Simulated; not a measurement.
Input of a run:

File input.yaml:

```yaml
crystal:
  lattice:
    - [3.184, 0.0, 0.0]
    - [0.0, 3.184, 0.0]
    - [0.0, 0.0, 3.184]
  atoms:
    - { symbol: Ru, position: [0.5, 0.5, 0.5] }
    - { symbol: Nb, position: [0.0, 0.0, 0.0] }
hamiltonian:
  xc: pbesol
  pseudopotentials: { kind: paw_fr }
magnetization:
  noncollinear: true
  spin_orbit: true
kpoints:
  mp_grid: { grid: [8, 8, 8] }
  band_path:
    path:
      - [[0.0, 0.0, 0.0], [0.0, 0.5, 0.0], [0.5, 0.5, 0.0], [0.0, 0.0, 0.0], [0.5, 0.5, 0.5], [0.0, 0.5, 0.0]]
      - [[0.5, 0.5, 0.0], [0.5, 0.5, 0.5]]
    npoints: 14
scf:
  occupations: { method: fermi_dirac, width: 0.05 }
  n_extra_bands: 6
output:
  forces: true
  stress: true
  eigenvalues: true
  fatbands: false
```

Potentials or basis: built-in PAW.

Command:

```console
$ dft run input.yaml --threads 2 --pin off --max-ram 5632MiB --backend cpu --events-out ev --progress --plain --runs-dir out
```

Question: Predict the pressure.

Answer: -9.5 GPa.

Question: What does it give for the band gap on the k mesh?

Answer: None (metal or under the smearing width).

Levels at the corners of the path, in eV from the Fermi level:
| point | band 26 | band 27 | band 28 | band 29 | band 30 | band 31 | band 32 | band 33 | band 34 | band 35 |
| --- | --- | --- | --- | --- | --- | --- | --- | --- | --- | --- |
| Γ | -2.32 | -2.14 | -2.14 | 0.83 | 0.83 | 0.83 | 0.83 | 3.32 | 3.32 | 3.32 |
| X | -2.27 | -2.10 | -2.10 | -1.25 | -1.25 | -0.32 | -0.32 | -0.19 | -0.19 | 0.98 |
| M | -0.26 | 0.08 | 0.08 | 1.01 | 1.01 | 1.01 | 1.01 | 1.34 | 1.34 | 3.19 |
| Γ | -2.32 | -2.14 | -2.14 | 0.83 | 0.83 | 0.83 | 0.83 | 3.32 | 3.32 | 3.32 |
| R | -2.81 | -2.81 | -2.81 | -0.17 | -0.17 | -0.17 | -0.17 | 3.34 | 3.34 | 3.34 |
| X | -2.27 | -2.10 | -2.10 | -1.25 | -1.25 | -0.32 | -0.32 | -0.19 | -0.19 | 0.98 |
| M | -0.26 | 0.08 | 0.08 | 1.01 | 1.01 | 1.01 | 1.01 | 1.34 | 1.34 | 3.19 |
| R | -2.81 | -2.81 | -2.81 | -0.17 | -0.17 | -0.17 | -0.17 | 3.34 | 3.34 | 3.34 |

Caveat: the PAW data sets come from PBE, with cores solved anew for the run's functional, which leaves a small shift of forces and pressure.

Timing: the PBEsol band structure with spin-orbit coupling behind this (2 atoms in its input) took 20 s of wall time on 2 threads of Arm Neoverse N1, with a peak memory of 0.45 GiB. The host was shared, and the program was a development build.
